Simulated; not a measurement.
# CsI: equation of state

Aim: scale the cell of CsI up and down at fixed shape and fractional positions, and get the equilibrium volume and bulk modulus with LAPW, PAW and all-electron datasets made for the crystal.

Computed with an electronic-structure code (DFT r²SCAN, scalar-relativistic, unless a step's input says otherwise).

## Step 1: Starting point

Symmetry: Pm-3m, No. 221, cubic system. Conventional cell: a = 4.665 Å, b = 4.665 Å, c = 4.665 Å, α = 90.00°, β = 90.00°, γ = 90.00°. Cs (site symmetry m-3m) has 8 I at 4.04 Å as nearest neighbours. I (site symmetry m-3m) is surrounded by 8 Cs at 4.04 Å.

Structure file:

```xyz
2
Lattice="4.6652 0.0000 0.0000 0.0000 4.6652 0.0000 0.0000 0.0000 4.6652" Properties=species:S:1:pos:R:3 pbc="T T T"
Cs    0.0000    0.0000    0.0000
I     2.3326    2.3326    2.3326
```

The cell is one relaxed in the Materials Project, used as it stands.

Atoms are numbered in the order of the input: Cs1, I2.

## Step 2: Volume × 0.95, LAPW

input.yaml reads:

```yaml
crystal:
  lattice:
    - [4.5861253318, 0.0, 0.0]
    - [0.0, 4.5861253318, 0.0]
    - [0.0, 0.0, 4.5861253318]
  atoms:
    - { symbol: Cs, position: [0.0, 0.0, 0.0] }
    - { symbol: I, position: [0.5, 0.5, 0.5] }
kpoints:
  mp_grid: { grid: [7, 7, 7] }
scf:
  occupations: { method: fermi_dirac, width: 0.02 }
hamiltonian:
  xc: r2scan
  pseudopotentials: { kind: all_electron, lapw: { basis_error: 0.001 } }
output:
  forces: true
  stress: true
  eigenvalues: true
```

The program printed, shortened:

```text
LAPW: plane waves up to 4.849 Å⁻¹, error target 1.0e-3 eV per atom; small_component_spin mean_spin; I in spheres of 1.976 Å, 25 of its electrons in bands, Dirac shells []; Cs in spheres of 1.996 Å, 25 of its electrons in bands, Dirac shells []
[...]
Pseudopotentials: kind: all_electron
Pseudopotential: Cs, LAPW, valence charge 25, Koelling and Harmon's equation, gaussian nucleus
Pseudopotential: I, LAPW, valence charge 25, Koelling and Harmon's equation, gaussian nucleus
Functional definition: r2SCAN
[...]
Crystal: 2 atoms, lattice volume = 96.458 Å³
Basis set: ecut = 89.59576590847317 eV, 179 PW (Γ), exchange–correlation at level 3
Bands: 30, of which v1, the nominal top of the filled ones, is band 25 counted from 1 (24 counted from 0)
Symmetry: 48 space group operations
Space group: Pm-3m (ITA 221), of the structure as read, at distance tolerance 4.6e-5 Å
k-points: 20 of 343
[...]
SCF iter   1: F=—  HF=-405584.944927 eV  |F-HF|=—  |Δ(HF+E_count)|=         —  Δρ=9.21e-3  dr2=2.92e-1  dr2_τ=2.83e-2  ethr=5.83e-4  ⟨swp⟩=3.0  Hψ=3554  notcnv=0
[...]
the basis was enlarged: its passes take 2.5 MiB over the memory plan, 1 of 1 planned eigensolver slots
[...]
SCF iter   8: F=-405584.793961 eV  HF=-405584.793961 eV  |F-HF|=9.02e-9  |Δ(HF+E_count)|=   4.59e-7  Δρ=3.02e-6  dr2=2.16e-8  dr2_τ=7.52e-8  ethr=9.17e-10  ⟨swp⟩=3.0  Hψ=1973  notcnv=0
[...]
SCF converged after 8 iterations
Free energy (F): -405584.793961 eV
[...]
E sigma→0 (E₀):  -405584.793961 eV
Fermi energy:    7.826715 eV
[...]
--- Forces (eV/Å), atoms counted from 1 ---
  atom   1  Cs     0.00000000    -0.00000000    -0.00000000
  atom   2  I      0.00000000     0.00000000     0.00000000
[...]
--- Stress (GPa, compression-positive) ---
        0.205095      -0.000000       0.000000
       -0.000000       0.205095       0.000000
        0.000000       0.000000       0.205095
  P = ⅓ Tr σ = 0.2051 GPa (2.051 kbar)
--- Band table (eV; the first three rows and the last of 20) ---
[...]
```

Wall time 6.2 s (1 thread, shared host).

In short: pressure 0.21 GPa; gap on the k mesh 4.59 eV (an odd mesh misses the zone boundary).

## Step 3: Volume × 0.95, PAW

Changes to input.yaml since step 2:

```diff
@@ -14,3 +14,3 @@
   xc: r2scan
-  pseudopotentials: { kind: all_electron, lapw: { basis_error: 0.001 } }
+  pseudopotentials: { kind: paw }
 output:
@@ -19 +19,2 @@
   eigenvalues: true
+  efg: { contact_densities: true }
```

The program printed, shortened:

```text
I, Cs: output.efg is read without spin–orbit coupling, which moves field gradients at and beside such atoms by some per cent and up to a factor of two; PAW files take it under magnetization.noncollinear and magnetization.spin_orbit
[...]
Pseudopotentials: kind: paw
Pseudopotential: Cs, paw, valence charge 9, recommended cutoff 500 eV (meta_gga)
Pseudopotential: I, paw, valence charge 17, recommended cutoff 500 eV (meta_gga)
[... 1 set-up line as earlier in the session ...]
[...]
Crystal: 2 atoms, lattice volume = 96.458 Å³
Basis set: ecut = 500 eV, 2469 PW (Γ), exchange–correlation on 144×144×144 points (64 copies of the dense FFT grid, shifted against one another)
Bands: 17, of which v1, the nominal top of the filled ones, is band 13 counted from 1 (12 counted from 0)
[... 2 set-up lines as earlier in the session ...]
[...]
  atom   1  Cs    -0.00000000     0.00000000     0.00000000
  atom   2  I      0.00000000     0.00000000     0.00000000
[...]
--- Stress (GPa, compression-positive) ---
        0.203681       0.000000       0.000000
       -0.000000       0.203681       0.000000
        0.000000       0.000000       0.203681
  P = ⅓ Tr σ = 0.2037 GPa (2.037 kbar)
--- PAW observables at the nuclei: V_zz in 10²¹ V/m², potentials from the cell's mean, atoms counted from 1 ---
  atom   1  Cs V_zz =    -0.000000   η = 0.0000   by run symmetry: forbidden
            electrostatic potential = -9372.548613 V   contact ρ = 1899491.395365 e/Å³
  atom   2  I  V_zz =    -0.000000   η = 0.0000   by run symmetry: forbidden
            electrostatic potential = -8886.873946 V   contact ρ = 1602942.074885 e/Å³
--- Band table (eV; the first three rows and the last of 20) ---
  k-point 0: bands = ["-40.1622", "-40.1622", "-40.1622", "-40.1602", "-40.1602", "-17.3920", "-7.3747", "-3.7363", "-3.7363", "-3.7363", "3.4727", "3.4727", "3.4727", "8.1301", "8.2050", "8.2050", "11.9624"]
[...]
```

It took 8 s on 1 thread, shared host.

In short: pressure 0.20 GPa; gap on the k mesh 4.59 eV (an odd mesh misses the zone boundary).

## Step 4: Volume × 0.95, crystal datasets

Changes to input.yaml since step 3:

```diff
@@ -14,3 +14,3 @@
   xc: r2scan
-  pseudopotentials: { kind: paw }
+  pseudopotentials: { kind: all_electron, datasets: crystal }
 output:
```

The program printed, shortened:

```text
[...]
I, Cs: output.efg is read without spin–orbit coupling, which moves field gradients at and beside such atoms by some per cent and up to a factor of two; PAW files take it under magnetization.noncollinear and magnetization.spin_orbit
[...]
[... 1 set-up line as earlier in the session ...]
Pseudopotential: Cs, paw, valence charge 19, recommended cutoff 300 eV (normal), Koelling and Harmon's equation, gaussian nucleus
Pseudopotential: I, paw, valence charge 17, recommended cutoff 300 eV (normal), Koelling and Harmon's equation, gaussian nucleus
[... 1 set-up line as earlier in the session ...]
[...]
Crystal: 2 atoms, lattice volume = 96.458 Å³
Basis set: ecut = 300 eV, 1141 PW (Γ), exchange–correlation on 108×108×108 points (27 copies of the dense FFT grid, shifted against one another)
Bands: 22, of which v1, the nominal top of the filled ones, is band 18 counted from 1 (17 counted from 0)
[...]
  atom   2  I      0.00000000    -0.00000000     0.00000000
[...]
--- Stress (GPa, compression-positive) ---
        0.205029       0.000000       0.000000
        0.000000       0.205029       0.000000
        0.000000       0.000000       0.205029
  P = ⅓ Tr σ = 0.2050 GPa (2.050 kbar)
--- PAW observables at the nuclei: V_zz in 10²¹ V/m², potentials from the cell's mean, atoms counted from 1 ---
  atom   1  Cs V_zz =    -0.000000   η = 0.0000   by run symmetry: forbidden
            electrostatic potential = -9373.092950 V   contact ρ = 1897013.737094 e/Å³
  atom   2  I  V_zz =    -0.000000   η = 0.0000   by run symmetry: forbidden
            electrostatic potential = -8887.262758 V   contact ρ = 1600979.393104 e/Å³
--- Band table (eV; the first three rows and the last of 20) ---
  k-point 0: bands = ["-63.4952", "-63.4952", "-63.4932", "-63.4932", "-63.4932", "-38.1632", "-38.1632", "-38.1632", "-38.1611", "-38.1611", "-15.4301", "-5.4084", "-1.7649", "-1.7649", "-1.7649", "5.4412", "5.4412", "5.4412", "10.0982", "10.1731"]
[...]
```

It took 21 s on 1 thread, shared host.

Result: pressure 0.21 GPa; gap on the k mesh 4.59 eV (an odd mesh misses the zone boundary).

## Step 5: Volume × 0.975, LAPW

input.yaml reads:

```yaml
crystal:
  lattice:
    - [4.6260066843, 0.0, 0.0]
    - [0.0, 4.6260066843, 0.0]
    - [0.0, 0.0, 4.6260066843]
  atoms:
    - { symbol: Cs, position: [0.0, 0.0, 0.0] }
    - { symbol: I, position: [0.5, 0.5, 0.5] }
kpoints:
  mp_grid: { grid: [7, 7, 7] }
scf:
  occupations: { method: fermi_dirac, width: 0.02 }
hamiltonian:
  xc: r2scan
  pseudopotentials: { kind: all_electron, lapw: { basis_error: 0.001 } }
output:
  forces: true
  stress: true
  eigenvalues: true
```

The program printed, shortened:

```text
LAPW: plane waves up to 4.801 Å⁻¹, error target 1.0e-3 eV per atom; small_component_spin mean_spin; I in spheres of 1.992 Å, 23 of its electrons in bands, Dirac shells []; Cs in spheres of 2.014 Å, 25 of its electrons in bands, Dirac shells []
[...]
[... 2 set-up lines as earlier in the session ...]
Pseudopotential: I, LAPW, valence charge 23, Koelling and Harmon's equation, gaussian nucleus
[... 1 set-up line as earlier in the session ...]
[...]
Crystal: 2 atoms, lattice volume = 98.996 Å³
Basis set: ecut = 87.80851812498723 eV, 179 PW (Γ), exchange–correlation at level 3
Bands: 29, of which v1, the nominal top of the filled ones, is band 24 counted from 1 (23 counted from 0)
[... 2 set-up lines as earlier in the session ...]
k-points: 20 of 343
[...]
SCF iter   1: F=—  HF=-405584.951119 eV  |F-HF|=—  |Δ(HF+E_count)|=         —  Δρ=9.12e-3  dr2=2.99e-1  dr2_τ=2.81e-2  ethr=6.23e-4  ⟨swp⟩=3.0  Hψ=3466  notcnv=0
[...]
the basis was enlarged: its passes take 2.4 MiB over the memory plan, 1 of 1 planned eigensolver slots
[...]
SCF iter   8: F=-405584.794591 eV  HF=-405584.794591 eV  |F-HF|=9.78e-9  |Δ(HF+E_count)|=   4.79e-7  Δρ=2.97e-6  dr2=2.19e-8  dr2_τ=7.46e-8  ethr=9.65e-10  ⟨swp⟩=3.0  Hψ=1913  notcnv=0
[...]
SCF converged after 8 iterations
Free energy (F): -405584.794591 eV
[...]
E sigma→0 (E₀):  -405584.794591 eV
Fermi energy:    7.499710 eV
[...]
--- Forces (eV/Å), atoms counted from 1 ---
  atom   1  Cs    -0.00000000     0.00000000     0.00000000
  atom   2  I      0.00000000    -0.00000000    -0.00000000
[...]
--- Stress (GPa, compression-positive) ---
       -0.116064      -0.000000       0.000000
       -0.000000      -0.116064       0.000000
        0.000000       0.000000      -0.116064
  P = ⅓ Tr σ = -0.1161 GPa (-1.161 kbar)
--- Band table (eV; the first three rows and the last of 20) ---
[...]
```

It took 6.2 s on 1 thread, shared host.

In short: pressure -0.12 GPa; gap on the k mesh 4.50 eV (an odd mesh misses the zone boundary).

## Step 6: Volume × 0.975, PAW

Changes to input.yaml since step 5:

```diff
@@ -14,3 +14,3 @@
   xc: r2scan
-  pseudopotentials: { kind: all_electron, lapw: { basis_error: 0.001 } }
+  pseudopotentials: { kind: paw }
 output:
@@ -19 +19,2 @@
   eigenvalues: true
+  efg: { contact_densities: true }
```

The program printed, shortened:

```text
I, Cs: output.efg is read without spin–orbit coupling, which moves field gradients at and beside such atoms by some per cent and up to a factor of two; PAW files take it under magnetization.noncollinear and magnetization.spin_orbit
[...]
[... 4 set-up lines as earlier in the session ...]
[...]
Crystal: 2 atoms, lattice volume = 98.996 Å³
Basis set: ecut = 500 eV, 2517 PW (Γ), exchange–correlation on 144×144×144 points (64 copies of the dense FFT grid, shifted against one another)
Bands: 17, of which v1, the nominal top of the filled ones, is band 13 counted from 1 (12 counted from 0)
[... 2 set-up lines as earlier in the session ...]
[...]
  atom   1  Cs     0.00000000    -0.00000000     0.00000000
  atom   2  I      0.00000000    -0.00000000     0.00000000
[...]
--- Stress (GPa, compression-positive) ---
       -0.117064       0.000000       0.000000
       -0.000000      -0.117064       0.000000
        0.000000       0.000000      -0.117064
  P = ⅓ Tr σ = -0.1171 GPa (-1.171 kbar)
--- PAW observables at the nuclei: V_zz in 10²¹ V/m², potentials from the cell's mean, atoms counted from 1 ---
  atom   1  Cs V_zz =    -0.000000   η = 0.0000   by run symmetry: forbidden
            electrostatic potential = -9372.216949 V   contact ρ = 1899490.929105 e/Å³
  atom   2  I  V_zz =    -0.000000   η = 0.0000   by run symmetry: forbidden
            electrostatic potential = -8886.602233 V   contact ρ = 1602942.218208 e/Å³
--- Band table (eV; the first three rows and the last of 20) ---
  k-point 0: bands = ["-40.3752", "-40.3752", "-40.3752", "-40.3733", "-40.3733", "-17.6574", "-7.5658", "-4.0049", "-4.0049", "-4.0049", "3.2386", "3.2386", "3.2386", "7.8052", "8.0105", "8.0105", "11.6762"]
[...]
```

Wall time 7.9 s (1 thread, shared host).

Read from it: pressure -0.12 GPa; gap on the k mesh 4.50 eV (an odd mesh misses the zone boundary).

(Continued in part 2 of 2.)
